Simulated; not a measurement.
Runs of the program on SiO2. It takes space group P3_121 (No. 152, trigonal). Conventional cell: a = 4.915 Å, b = 4.915 Å, c = 5.431 Å, α = 90.00°, β = 90.00°, γ = 120.00°. Si (site symmetry 2) is surrounded by 4 O at 1.61 to 1.62 Å. O (site symmetry 1) is surrounded by 2 Si at 1.61 to 1.62 Å. The cell comes from a database or a generator and needn't be the stable form of this composition.

```tsv
task	level	potentials or basis	cell	k mesh	cutoff (eV)	points for each segment of the path	mesh quality	gap on the mesh (eV)	pressure (GPa)	relaxed volume (Å³/atom)	largest force (eV/Å)
band structure	PBE	PseudoDojo standard (PBE files)	as given	6 × 6 × 5	1143	10	not flagged	(b)	(c)	-	0.24
relaxation of cell and atoms	BLYP+D3(BJ)	built-in PAW	relaxed	6 × 6 × 5	420	-	not flagged	5.97	0.0	(a)	-
relaxation of cell and atoms	PBEsol	built-in PAW	relaxed	6 × 6 × 5	420	-	not flagged	5.72	0.0	12.82	-
single point	PBE	built-in PAW	as given	2 × 2 × 2	420	-	coarse	5.98	5.5	-	0.29
```

Alike in all rows: no spin polarisation; smearing fermi-dirac 0.05 eV.

Problem. Fill in the values left out.

Solution. (a) 12.36; (b) 5.99; (c) 5.0.

Caveats: some runs use coarse meshes; odd divisions of the mesh miss points on the zone boundary, where band edges often lie, so the gap on the mesh can be too wide (some runs); the plane-wave basis is chosen anew once the cell has moved, so the energies of steps on either side of that aren't comparable (some runs); the PAW data sets come from PBE, with cores solved anew for the run's functional, which leaves a small shift of forces and pressure (some runs).

A k mesh can miss the band edges.

Wall time of the runs with 9 atoms in the input: PBE single point, 0.46 s; PBEsol cell relaxation, 19 s; BLYP+D3(BJ) cell relaxation, 23 s; PBE band structure, 32 s. They ran on 4 threads of Arm Neoverse V2. Launch command: `dft run input.yaml --threads 4 --pin off --max-ram 11264MiB --backend cpu --events-out ev --progress --plain --runs-dir out`. This isn't a like-for-like benchmark. The hosts were shared, so the times are rough. The program was a development build.
